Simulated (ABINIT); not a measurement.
Wanted: the native input for an ABINIT 10.8.3 (patched build) run.

| Item | Value |
| --- | --- |
| Task | single point |
| Functional | r2SCAN |
| Potentials or basis | JTH PAW PBE v2.0 |
| Cutoff | 653 eV |
| k mesh | 6 × 6 × 6 |
| Occupations | fermi-dirac, width 0.05 eV |
| Spin | no spin polarisation |
| Fine-grid cutoff | 1251.72 eV |

Li2S:

```
CELL_PARAMETERS angstrom
0.00000 2.84450 2.84450
2.84450 0.00000 2.84450
2.84450 2.84450 0.00000
ATOMIC_POSITIONS crystal
S 0.00000 0.00000 0.00000
Li 0.75000 0.75000 0.75000
Li 0.25000 0.25000 0.25000
```

One way to write it, as run:

run.abi

```
# Pseudopotentials
pp_dirpath "./"
pseudos "S.GGA_PBE-JTH.xml, Li.GGA_PBE-JTH.xml"

# Structure
acell 4.0227304782 4.0227304782 4.0227304782 Angstrom
rprim
     0.0000000000     0.7071067812     0.7071067812
     0.7071067812     0.0000000000     0.7071067812
     0.7071067812     0.7071067812     0.0000000000
ntypat 2
znucl 16 3
natom 3
typat 1 2 2
xred
     0.0000000000     0.0000000000     0.0000000000
     0.7500000000     0.7500000000     0.7500000000
     0.2500000000     0.2500000000     0.2500000000

# Plane-wave basis
ecut 24.0
pawecutdg 46.0

# k points
kptopt 1
ngkpt 6 6 6
nshiftk 1
shiftk 0.0 0.0 0.0

# Exchange and correlation
ixc -497498
usekden 1
pawxcdev 0

# Bands and occupations
nband 10
occopt 3
tsmear 0.05 eV

# SCF cycle
nstep 100
tolvrs 1.0e-7

# Output
iomode 3
prtwf 0
prtden 0
prteig 0
prtebands 0
enunit 1
```

Potentials or basis: JTH PAW PBE v2.0.

Command:

```bash
$ abinit run.abi > log 2>&1
```

It gave:

| Quantity | Value |
| --- | --- |
| Pressure | -0.1 GPa |
| Band gap on the k mesh | 3.88 eV, indirect (least direct gap 4.95 eV) |
| Valence electrons inside the program's atomic spheres | S 3.59; Li 2.07 |

Caveat: the PAW data sets were made with another functional, which shifts forces and pressure a little.

Run time: 34 s on 1 thread of Arm Neoverse V2, on a shared host, peak memory 0.14 GiB.
